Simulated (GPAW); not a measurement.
# TlBiTe2 (R-3m) in GPAW: further runs

Aim: see how the results for TlBiTe2 move with the level of theory and the settings. Levels: TB-mBJ, PBE, PBEsol. Tasks: single point, band structure.

All numbers are computed with GPAW 26.7.0; they aren't measurements. Logs are shortened: lines on timing, memory, paths and dates and some standing lists are left out, and cuts for length are marked. The log counts tension as positive stress, the text compression.

### Step 1. Starting point

The structure is trigonal, space group R-3m (No. 166). The conventional cell has a = 4.527 Å, b = 4.527 Å, c = 23.118 Å, α = 90.00°, β = 90.00°, γ = 120.00°. Around Bi (site symmetry -3m) lie 6 Te at 3.25 Å. Tl (site symmetry -3m) is surrounded by 6 Te at 3.25 Å. Around Te (site symmetry 3m) lie 3 Bi at 3.25 Å and 3 Tl at 3.25 Å.

### Step 2. Single point, TB-mBJ

The input, run.py:

```python
from ase import Atoms
from ase.dft.bandgap import bandgap
from ase.io import write
from gpaw import GPAW, PW

atoms = Atoms(['Bi', 'Tl', 'Te', 'Te'],
              cell=[[2.2633308437, 1.3067346719, 7.7058774315],
                    [-2.2633308437, 1.3067346719, 7.7058774315],
                    [0.0, -2.6134693437, 7.7058774315]],
              scaled_positions=[[0.5, 0.5, 0.5],
                                [0.0, 0.0, 0.0],
                                [0.25, 0.25, 0.25],
                                [0.75, 0.75, 0.75]],
              pbc=True)

calc = GPAW(mode=PW(600),
            xc='TB09',
            kpts={'size': (6, 6, 6), 'gamma': True},
            occupations={'name': 'fermi-dirac', 'width': 0.05},
            nbands=33,
            convergence={'density': 1e-05, 'energy': 1e-05},
            eigensolver='cg',
            maxiter=150,
            txt='gpaw.txt')
atoms.calc = calc
energy = atoms.get_potential_energy()
calc.write('gs.gpw')
write('result.traj', atoms)
print('Fermi level:', round(calc.get_fermi_level(), 4), 'eV')
print(f'Gap: {bandgap(calc)[0]:.4f} eV, direct: {bandgap(calc, direct=True)[0]:.4f} eV')
```

Potentials or basis: GPAW PAW data sets for LDA (gpaw-data 1.2.1), pw.

The run is started by

```sh
$ OMP_NUM_THREADS=1 python run.py
```

gpaw.txt:

```text
___ ___ ___ _ _ _
 |   |   |_  | | | |
 | | | | | . | | | |
 |__ |  _|___|_____|  26.7.0
 |___|_|

Input parameters:
  convergence: {density: 1e-05,
                energy: 1e-05}
  eigensolver: cg
  kpts: {gamma: True,
         size: (6, 6, 6)}
  maxiter: 150
  mode: {ecut: 600.0,
         name: pw}
  nbands: 33
  occupations: {name: fermi-dirac,
                width: 0.05}
  xc: TB09

System changes: positions, numbers, cell, pbc, initial_charges, initial_magmoms

Initialize ...

species:
  Bi:
    name:    Bismuth
    Z:       83.0
    valence: 15
    core:    68
    charge:  0.0  # [|e|]
    compensation charges:
      type: gauss
      rc: 0.38  # [Å]
      lmax: 2
    cutoffs:
      filter: 2.23  # [Å]
      core: 2.33  # [Å]
    projectors
    | kind |    occ | energy [eV] | rcut [Å] |
    |------|--------|-------------|----------|
    |   6s |  2.000 |     -14.665 |    1.286 |
    |   6p |  3.000 |      -4.777 |    1.275 |
    |   5d | 10.000 |     -27.225 |    1.349 |
    |    s |        |      12.546 |    1.286 |
    |    p |        |      22.434 |    1.275 |
    |    d |        |      -0.013 |    1.349 |

    Using partial waves for Bi as LCAO basis

  Tl:
    name:    Thallium
    Z:       81.0
    valence: 13
    core:    68
    charge:  0.0  # [|e|]
    compensation charges:
      type: gauss
      rc: 0.38  # [Å]
      lmax: 2
    cutoffs:
      filter: 2.11  # [Å]
      core: 2.55  # [Å]
    projectors
    | kind |    occ | energy [eV] | rcut [Å] |
    |------|--------|-------------|----------|
    |   6s |  2.000 |      -9.777 |    1.212 |
    |   6p |  1.000 |      -2.584 |    1.270 |
    |   5d | 10.000 |     -15.654 |    1.191 |
    |    s |        |      17.435 |    1.212 |
    |    p |        |      24.627 |    1.270 |
    |    d |        |      11.557 |    1.191 |

    Using partial waves for Tl as LCAO basis

  Te:
    name:    Tellurium
    Z:       52.0
    valence: 6
    core:    46
    charge:  0.0  # [|e|]
    compensation charges:
      type: gauss
      rc: 0.36  # [Å]
      lmax: 2
    cutoffs:
      filter: 2.09  # [Å]
      core: 3.17  # [Å]
    projectors
    | kind |    occ | energy [eV] | rcut [Å] |
    |------|--------|-------------|----------|
    |   5s |  2.000 |     -15.337 |    1.180 |
    |   5p |  4.000 |      -6.113 |    1.196 |
    |    s |        |      11.875 |    1.180 |
    |    p |        |      21.098 |    1.196 |
    |    d |        |       0.000 |    1.238 |

    Using partial waves for Te as LCAO basis

Reference energy: -1503561.177479  # eV

Spin-paired calculation

Convergence criteria:
 Maximum [total energy] change in last 3 cyles: 1e-05 eV / valence electron
 Maximum integral of absolute [dens]ity change: 1e-05 electrons / valence electron
 Maximum integral of absolute [eigenst]ate change: 4e-08 eV^2 / valence electron
 Maximum number of scf [iter]ations: 150
 (Square brackets indicate name in SCF output, whereas a 'c' in
 the SCF output indicates the quantity has converged.)

Symmetries present (total): 12

  ( 1  0  0)  ( 1  0  0)  ( 0  1  0)  ( 0  1  0)  ( 0  0  1)  ( 0  0  1)
  ( 0  1  0)  ( 0  0  1)  ( 1  0  0)  ( 0  0  1)  ( 1  0  0)  ( 0  1  0)
  ( 0  0  1)  ( 0  1  0)  ( 0  0  1)  ( 1  0  0)  ( 0  1  0)  ( 1  0  0)

  ( 0  0 -1)  ( 0  0 -1)  ( 0 -1  0)  ( 0 -1  0)  (-1  0  0)  (-1  0  0)
  ( 0 -1  0)  (-1  0  0)  ( 0  0 -1)  (-1  0  0)  ( 0  0 -1)  ( 0 -1  0)
  (-1  0  0)  ( 0 -1  0)  (-1  0  0)  ( 0  0 -1)  ( 0 -1  0)  ( 0  0 -1)

216 k-points: 6 x 6 x 6 Monkhorst-Pack grid + [1/12,1/12,1/12]
32 k-points in the irreducible part of the Brillouin zone
       k-points in crystal coordinates                weights
   0:     0.00000000    0.00000000    0.00000000          1/216
   1:     0.16666667    0.00000000   -0.16666667          6/216
   2:     0.16666667    0.00000000    0.00000000          6/216
   3:     0.16666667    0.16666667   -0.16666667          6/216
   4:     0.16666667    0.16666667    0.00000000          6/216
   5:     0.16666667    0.16666667    0.16666667          2/216
   6:     0.33333333   -0.16666667   -0.16666667          6/216
   7:     0.33333333    0.00000000   -0.33333333          6/216
   8:     0.33333333    0.00000000   -0.16666667         12/216
   9:     0.33333333    0.00000000    0.00000000          6/216
          ...
  31:     0.50000000    0.50000000    0.50000000          1/216

Wave functions: Plane wave expansion
  Cutoff energy: 600.000 eV
  Number of coefficients (min, max): 4518, 4594
  Pulay-stress correction: 0.000000 eV/Ang^3 (de/decut=0.000000)
  Using FFTW library
  ScaLapack parameters: grid=1x1, blocksize=None
  Wavefunction extrapolation:
    Improved wavefunction reuse through dual PAW basis

Occupation numbers: Fermi-Dirac:
  width: 0.0500  # eV

Eigensolver
   CG(niter=4, rtol=3.0e-01)

Densities:
  Coarse grid: 48*48*48 grid
  Fine grid: 96*96*96 grid
  Total Charge: 0.000000

Density mixing:
  Method: separate
  Backend: msr1
  Linear mixing parameter: 0.05
  old densities: 10
  Width of damping distribution: 1.1
  Damping of long wavelength oscillations: 20

Hamiltonian:
  XC and Coulomb potentials evaluated on a 96*96*96 grid
  Using the TB09 Exchange-Correlation functional
  External potential:
    NoExternalPotential

XC parameters: TB09 with 2 nearest neighbor stencil

Number of atoms: 4
Number of atomic orbitals: 26
Number of bands in calculation: 33
Number of valence electrons: 40
Bands to converge: occupied

... initialized

Initializing position-dependent things.

Density initialized from atomic densities
Creating initial wave functions:
  26 bands from LCAO basis set
  7 bands from random numbers

       Te

       Bi

       Te

       Tl

Atomic positions and initial magnetic moments

Positions:
   0 Bi     0.000000    0.000000   11.558816    ( 0.0000,  0.0000,  0.0000)
   1 Tl     0.000000    0.000000    0.000000    ( 0.0000,  0.0000,  0.0000)
   2 Te     0.000000    0.000000    5.779408    ( 0.0000,  0.0000,  0.0000)
   3 Te    -0.000000    0.000000   17.338224    ( 0.0000,  0.0000,  0.0000)

Unit cell:
           periodic     x           y           z      points  spacing
  1. axis:    yes    2.263331    1.306735    7.705877    48     0.0805
  2. axis:    yes   -2.263331    1.306735    7.705877    48     0.0805
  3. axis:    yes    0.000000   -2.613469    7.705877    48     0.0805

  Lengths:   8.137000   8.137000   8.137000
  Angles:   32.300000  32.300000  32.300000

Effective grid spacing dv^(1/3) = 0.1073

iter:   1 29634.109457
iter:   2 29639.006322   +1.61  -0.74
iter:   3 29642.374096   +0.89  -0.90
iter:   4 29641.191821   +0.04  -1.49
iter:   5 29642.938036   -0.74  -1.41
iter:   6 29645.187687   -1.21  -1.41
iter:   7 29648.582342   -1.26  -1.54
iter:   8 29651.451301   -1.42  -1.67
iter:   9 29652.299672   -1.72  -1.71
iter:  10 29649.412864   -1.55  -1.84
iter:  11 29649.483456   -2.11  -2.20
[... 7 lines left out ...]
iter:  19 29648.390328   -4.79  -3.21
iter:  20 29648.388411   -5.05  -3.33
iter:  21 29648.430451   -5.09  -3.45
iter:  22 29648.439904   -5.66  -3.93
iter:  23 29648.455849   -5.70  -4.01
iter:  24 29648.455121   -5.96  -4.01
iter:  25 29648.452125   -6.47  -4.56
iter:  26 29648.452284   -7.19  -4.41
iter:  27 29648.454577   -6.89  -4.78
iter:  28 29648.453902   -7.34  -4.70
iter:  29 29648.453509   -7.93c -4.94
iter:  30 29648.453434   -8.81c -4.89
iter:  31 29648.453301c  -9.01c -5.18c

Converged after 31 iterations.

Dipole moment: (-0.000000, -0.000000, -0.000000) |e|*Ang

Energy contributions relative to reference atoms: (reference = -1503561.177479)

Kinetic:        +50.380458
Potential:      -44.672884
External:        +0.000000
XC:            +29646.488797
Entropy (-ST):   -0.000162
Local:           -3.742988
SIC:             +0.000000
--------------------------
Free energy:   +29648.453221
Extrapolated:  +29648.453301

Showing only first 2 kpts
 Kpt  Band  Eigenvalues  Occupancy
  0    18      4.52525    2.00000
  0    19      5.93008    1.95375
  0    20      6.43278    0.00363
  0    21      6.55688    0.00030

  1    18      4.75727    2.00000
  1    19      5.50124    1.99999
  1    20      6.83161    0.00000
  1    21      7.02305    0.00000

Fermi level: 6.11726

Gap: 0.421 eV
Transition (v -> c):
  (s=0, k=0, n=19, [0.00, 0.00, 0.00]) -> (s=0, k=28, n=20, [0.50, 0.50, 0.00])
Direct/indirect transitions are different
Direct gap: 0.503 eV
Transition at: (s=0, k=0, n=19, [0.00, 0.00, 0.00])
Writing to gs.gpw (mode='')
```

It took 9.8 min on 1 thread of Intel Xeon Platinum 8488C (Sapphire Rapids), shared host; peak memory 0.72 GiB.

What came out:

```yaml
Band_gap_on_the_k_mesh: 0.42 eV, indirect (least direct gap 0.50 eV)
```

Levels at points of the mesh, in eV from the valence-band top:
```
           k point  band 16  band 17  band 18  band 19  band 20  band 21  band 22  band 23  band 24  band 25
(0.00, 0.00, 0.00)    -2.05    -2.05    -1.40    -1.40     0.00     0.50     0.63     0.63     4.19     4.49
(0.50, 0.00, 0.00)    -3.32    -3.02    -2.36    -2.32    -2.25     1.92     2.16     3.18     3.43     4.12
(0.50, 0.50, 0.00)    -3.55    -3.34    -1.61    -1.50    -0.27     0.42     0.69     0.75     3.21     5.27
(0.50, 0.50, 0.50)    -1.98    -1.57    -1.57    -1.50    -0.93     1.00     1.00     1.54     2.99     3.57
```

Caveat: a model potential gives levels but no total energy; spin-orbit coupling is left out, which as a rule narrows the gap of such compounds by several tenths of an eV.

(Continued in part 2 of 2.)
